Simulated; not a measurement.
SO3 with an O vacancy: do the settings matter for the field gradients?

This input was run with an electronic-structure code:

```yaml
crystal:
  lattice:
    - [-3.0569270522, 4.06113924, 8.5555782954]
    - [3.0820065197, 0.0, 8.5555782954]
    - [6.1389335719, 4.06113924, 0.0]
  atoms:
    - { symbol: S, position: [0.954552665, 0.251480035, 0.570572035], spin: 0.2 }
    - { symbol: S, position: [0.454552665, 0.751480035, 0.070572035], spin: 0.2 }
    - { symbol: S, position: [0.545447335, 0.248519965, 0.929427965], spin: 0.2 }
    - { symbol: S, position: [0.045447335, 0.748519965, 0.429427965], spin: 0.2 }
    - { symbol: S, position: [0.429427965, 0.276604735, 0.545447335], spin: 0.2 }
    - { symbol: S, position: [0.929427965, 0.776604735, 0.045447335], spin: 0.2 }
    - { symbol: S, position: [0.070572035, 0.223395265, 0.954552665], spin: 0.2 }
    - { symbol: S, position: [0.570572035, 0.723395265, 0.454552665], spin: 0.2 }
    - { symbol: O, position: [0.981499065, 0.954055315, 0.326801125], spin: 0.2 }
    - { symbol: O, position: [0.1139112, 0.67913491, 0.02713313], spin: 0.2 }
    - { symbol: O, position: [0.6139112, 0.17913491, 0.52713313], spin: 0.2 }
    - { symbol: O, position: [0.52713313, 0.17982076, 0.1139112], spin: 0.2 }
    - { symbol: O, position: [0.02713313, 0.67982076, 0.6139112], spin: 0.2 }
    - { symbol: O, position: [0.173198875, 0.262355505, 0.018500935], spin: 0.2 }
    - { symbol: O, position: [0.673198875, 0.762355505, 0.518500935], spin: 0.2 }
    - { symbol: O, position: [0.2804466, 0.55107104, 0.44504236], spin: 0.2 }
    - { symbol: O, position: [0.7804466, 0.05107104, 0.94504236], spin: 0.2 }
    - { symbol: O, position: [0.326801125, 0.237644495, 0.481499065], spin: 0.2 }
    - { symbol: O, position: [0.826801125, 0.737644495, 0.981499065], spin: 0.2 }
    - { symbol: O, position: [0.97286687, 0.32017924, 0.3860888], spin: 0.2 }
    - { symbol: O, position: [0.47286687, 0.82017924, 0.8860888], spin: 0.2 }
    - { symbol: O, position: [0.2195534, 0.94892896, 0.05495764], spin: 0.2 }
    - { symbol: O, position: [0.7195534, 0.44892896, 0.55495764], spin: 0.2 }
    - { symbol: O, position: [0.3860888, 0.82086509, 0.47286687], spin: 0.2 }
    - { symbol: O, position: [0.8860888, 0.32086509, 0.97286687], spin: 0.2 }
    - { symbol: O, position: [0.05495764, 0.27656, 0.7195534], spin: 0.2 }
    - { symbol: O, position: [0.55495764, 0.77656, 0.2195534], spin: 0.2 }
    - { symbol: O, position: [0.018500935, 0.045944685, 0.673198875], spin: 0.2 }
    - { symbol: O, position: [0.518500935, 0.545944685, 0.173198875], spin: 0.2 }
    - { symbol: O, position: [0.44504236, 0.22344, 0.7804466], spin: 0.2 }
    - { symbol: O, position: [0.94504236, 0.72344, 0.2804466], spin: 0.2 }
total_charge: 2
kpoints:
  mp_grid: { grid: [1, 1, 1] }
scf:
  occupations: { method: fermi_dirac, width: 0.01 }
hamiltonian:
  xc: pbe
  pseudopotentials: { kind: paw }
output:
  forces: true
  stress: true
  populations: true
  efg:
    quadrupole_moments_barn: { S: -0.0694, O: -0.02558 }
    contact_densities: true
accuracy: medium
magnetization:
  spin_polarized: true
```

```sh
dft run input.yaml --threads 1 --pin off --max-ram 3072MiB --backend cpu --events-out ev --progress --plain --runs-dir out
```

It converged. Of its output the block on the nuclei alone is shown, without the SCF iterations, energies, forces and stress (one atom of each set, the first 14 sets):

```
--- PAW observables at the nuclei: V_zz in 10²¹ V/m², potentials from the cell's mean, atoms counted from 1 ---
  atom   1  S  V_zz =   -10.507739   η = 0.3940   by run symmetry: allowed   C_q = +17.6329 MHz
            electrostatic potential = -1621.829909 V   contact ρ = 19756.599264 e/Å³   contact ρ_s (e/Å³): all electrons -0.156551, valence -0.157753
  atom   2  S  V_zz =   -10.468770   η = 0.3916   by run symmetry: allowed   C_q = +17.5675 MHz
            electrostatic potential = -1621.810247 V   contact ρ = 19756.604173 e/Å³   contact ρ_s (e/Å³): all electrons -0.144284, valence -0.145411
  atom   3  S  V_zz =   -18.194636   η = 0.3905   by run symmetry: allowed   C_q = +30.5321 MHz
            electrostatic potential = -1622.214615 V   contact ρ = 19772.772943 e/Å³   contact ρ_s (e/Å³): all electrons +4.288283, valence +4.267614
  atom   4  S  V_zz =   -10.553528   η = 0.3954   by run symmetry: allowed   C_q = +17.7097 MHz
            electrostatic potential = -1621.907653 V   contact ρ = 19756.617868 e/Å³   contact ρ_s (e/Å³): all electrons -0.100393, valence -0.101467
  atom   5  S  V_zz =   -11.026671   η = 0.3883   by run symmetry: allowed   C_q = +18.5037 MHz
            electrostatic potential = -1621.771475 V   contact ρ = 19756.638194 e/Å³   contact ρ_s (e/Å³): all electrons -0.088142, valence -0.090162
  atom   6  S  V_zz =   -10.700900   η = 0.3812   by run symmetry: allowed   C_q = +17.9570 MHz
            electrostatic potential = -1621.796744 V   contact ρ = 19756.977564 e/Å³   contact ρ_s (e/Å³): all electrons -0.165031, valence -0.161028
  atom   7  S  V_zz =   -10.437412   η = 0.3948   by run symmetry: allowed   C_q = +17.5149 MHz
            electrostatic potential = -1621.796627 V   contact ρ = 19756.529389 e/Å³   contact ρ_s (e/Å³): all electrons -0.147574, valence -0.149051
  atom   8  S  V_zz =   -10.481165   η = 0.4029   by run symmetry: allowed   C_q = +17.5883 MHz
            electrostatic potential = -1621.801420 V   contact ρ = 19756.611266 e/Å³   contact ρ_s (e/Å³): all electrons -0.148327, valence -0.149629
  atom   9  O  V_zz =   +10.078391   η = 0.1704   by run symmetry: allowed   C_q = -6.2337 MHz
            electrostatic potential = -617.310250 V   contact ρ = 2161.037456 e/Å³   contact ρ_s (e/Å³): all electrons +0.011247, valence +0.090139
  atom  10  O  V_zz =   +10.303967   η = 0.2031   by run symmetry: allowed   C_q = -6.3732 MHz
            electrostatic potential = -617.041641 V   contact ρ = 2160.970764 e/Å³   contact ρ_s (e/Å³): all electrons +0.014358, valence +0.130449
  atom  11  O  V_zz =   +10.214650   η = 0.1136   by run symmetry: allowed   C_q = -6.3180 MHz
            electrostatic potential = -617.273605 V   contact ρ = 2160.920105 e/Å³   contact ρ_s (e/Å³): all electrons +0.007231, valence +0.047601
  atom  12  O  V_zz =    -7.943334   η = 0.9018   by run symmetry: allowed   C_q = +4.9131 MHz
            electrostatic potential = -615.843605 V   contact ρ = 2162.223426 e/Å³   contact ρ_s (e/Å³): all electrons +0.068470, valence +0.472215
  atom  13  O  V_zz =    +9.541908   η = 0.2589   by run symmetry: allowed   C_q = -5.9019 MHz
            electrostatic potential = -617.220209 V   contact ρ = 2160.990400 e/Å³   contact ρ_s (e/Å³): all electrons +0.015363, valence +0.111093
  atom  14  O  V_zz =    +9.876214   η = 0.2912   by run symmetry: allowed   C_q = -6.1087 MHz
            electrostatic potential = -617.177776 V   contact ρ = 2161.046937 e/Å³   contact ρ_s (e/Å³): all electrons +0.041459, valence +0.141828
```

(1) Can these gradients be trusted, and how do they compare with a run on standard settings?

Answers

(1) Not as converged values. Against the standard input the change is `accuracy`: not typed → medium; `kpoints.mp_grid.grid`: [3, 3, 3] → [1, 1, 1]; `magnetization`: not typed → {spin_polarized: true}. A site carries the number of its first atom; V_zz in 10²¹ V/m².

| site | atom | V_zz standard | η standard | V_zz here | η here |
| --- | --- | --- | --- | --- | --- |
| S3 | 3 | -19.21 | 0.36 | -18.19 | 0.39 |
| S5 | 5 | -10.73 | 0.39 | -11.03 | 0.39 |
| O10 | 10 | 10.06 | 0.21 | 10.30 | 0.20 |
| O12 | 12 | 7.52 | 0.83 | -7.94 | 0.90 |
| O13 | 13 | 9.64 | 0.13 | 9.54 | 0.26 |
| O17 | 17 | 18.44 | 0.51 | 18.87 | 0.49 |
| O18 | 18 | 9.29 | 0.51 | 9.97 | 0.29 |
| O19 | 19 | 9.96 | 0.16 | 10.51 | 0.09 |
| O20 | 20 | 9.71 | 0.27 | 9.39 | 0.42 |
| O24 | 24 | 9.67 | 0.23 | 9.34 | 0.39 |
| O25 | 25 | 9.80 | 0.28 | 9.49 | 0.40 |
| O30 | 30 | 15.94 | 0.91 | 16.03 | 0.86 |

The largest change of V_zz along a kept axis is on S3, from -19.21 to -18.19. The whole tensor moves most on O12, by 2.04 along its most changed direction. In per cent, |V_zz| changes by -5 to +3 on S, -3 to +7 on O (all sites that start above 2, bar those whose gradient vanishes or changes sign or whose main axis turns by over 40°). Where |V_zz| stays above 0.1 and the axes keep their order, η moves most on O18, from 0.51 to 0.29. On O12 the largest principal value lies along another axis in the second run, so the two V_zz can't be compared directly. The table leaves out 19 of the 31 sites, with |V_zz| up to 16.70; their tensors move by 0.80 at most along any direction. The statements above cover all sites. The absolute magnetisation of the cell goes from 0.0 to 2.2 μB. SCF iterations: 21 and 26. New warnings: stability check not made. In the changed run the k-mesh is coarser than the standard one, so its values aren't converged ones.

On the reference run: The run isn't spin-polarised, and a state with spin may lie lower. The defect repeats with the cell of 31 atoms, so it feels its images: sites between two images don't show the values beside a lone defect, and zeros or small values of η there can come from the images' arrangement. O and S carry a gradient in the pure host already, so the values there aren't the defect's effect alone. A uniform background compensates the cell's charge. The defect cell has no gap above 0.1 eV on its mesh, so the values can hang on the smearing and the k-mesh. The cell keeps the host's lattice, where the PBE pressure is 8 GPa (in a charged cell this depends on the convention for the mean potential). The neighbours have not yet relaxed around the defect (largest force 3.0 eV/Å), so a real crystal will differ.

Cost: of two timed runs behind this (inputs of 31 atoms), the shorter took 33 s of wall time and the longer 3.1 min, on one thread of Arm Neoverse V2. The machines were shared, so the times are rough. The program was a development build.
